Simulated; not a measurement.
**Sensitivity of the gradients in Ca₂AsI to the input**

Cell: a COD entry, whose atoms a relaxation with PBE at fixed cell left in place.

```
Ca As I
1.0
     2.19850    1.26930    7.43000
    -2.19850    1.26930    7.43000
     0.00000   -2.53861    7.43000
Ca As I
2 1 1
Direct
  0.23130 0.23130 0.23130
  0.76870 0.76870 0.76870
  0.50000 0.50000 0.50000
  0.00000 0.00000 0.00000
```

Atoms are numbered from 1 in the order listed; like atoms form one site, named after its first atom.

Reference run. Level of theory: DFT, PBE, plane waves and PAW, scalar-relativistic, 420 eV cutoff, Γ-centred 7×7×7 k-points, Fermi–Dirac smearing 0.02 eV.

Q: The input is changed as follows: `scf.initial_density.chi_scale`: not typed → 0.1. What happens to V_zz (10²¹ V/m²) and η?

A: 

| site | atom | V_zz reference | η reference | V_zz changed | η changed |
| --- | --- | --- | --- | --- | --- |
| Ca | 1 | 1.63 | 0.00 | 1.63 | 0.00 |
| As | 3 | 2.28 | 0.00 | 2.27 | 0.00 |
| I | 4 | 3.09 | 0.00 | 3.09 | 0.00 |

No V_zz moves by more than 0.01. Mixing, solver and start steer the path to self-consistency, not the state that is reached here.

On the reference run: Without spin–orbit coupling the gradients at and beside I can be off by some per cent, at some sites by more.

Of two timed runs behind this (inputs of 4 atoms), the shorter needed 25 s of wall time and the longer 32 s, on one thread of Intel Xeon at 2.7 GHz. Launch command: `dft run input.yaml --threads 1 --pin off --max-ram 3072MiB --backend cpu --events-out ev --progress --plain --runs-dir out`. The hosts were shared with other jobs. The program was a development build.
